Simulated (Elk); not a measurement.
**Find the missing element**

Cell vectors (Å):

```
0.0000 2.0350 2.0350
2.0350 0.0000 2.0350
2.0350 2.0350 0.0000
```

```
atom       a       b       c
   X  0.0000  0.0000  0.0000
```

The calculation used PBEsol, all-electron APW+lo in Elk 11.2.3 with local patches, scalar-relativistic. k mesh 12×12×12, Fermi-Dirac smearing of 0.027 eV, RKmax 7.5, momentum cutoff 8 bohr⁻¹.

Directional Compton profiles J(p) of the electrons in bands (cores left out) of a crystal in the impulse approximation, Kohn-Sham momentum density, no correlation correction, a cell; Cartesian axes as in the cell vectors.

- Directions: 100, 110, 111

| momentum (bohr⁻¹) | profile first (bohr) |
| --- | --- |
| 0 | 6.021 |
| 0.25 | 5.893 |
| 0.5 | 5.436 |
| 0.75 | 4.798 |
| 1 | 4.242 |
| 1.25 | 3.7 |
| 1.5 | 3.018 |
| 1.75 | 2.41 |
| 2 | 1.933 |
| 2.25 | 1.501 |
| 2.5 | 1.216 |
| 2.75 | 1.003 |
| 3 | 0.852 |
| 3.25 | 0.751 |
| 3.5 | 0.68 |
| 3.75 | 0.629 |
| 4 | 0.588 |

**Question.** All X atoms are one element. Which one was computed?

**Answer.** Au; the crystal is Au (Fm-3m).

Known limits: no spin-orbit coupling on heavy atoms; an audit marked the listed cell as up to 0.3 per cent off later refinements; this read-out of Elk was held against a second program or published values on a few crystals only; momentum cutoff trims the tails of tight shells; anisotropy of a metal carries mesh noise.

The Elk run behind this took 46 s (wall time) on one thread of Arm Neoverse V1. The command was `OMP_NUM_THREADS=1 elk`. The host was shared with other jobs.
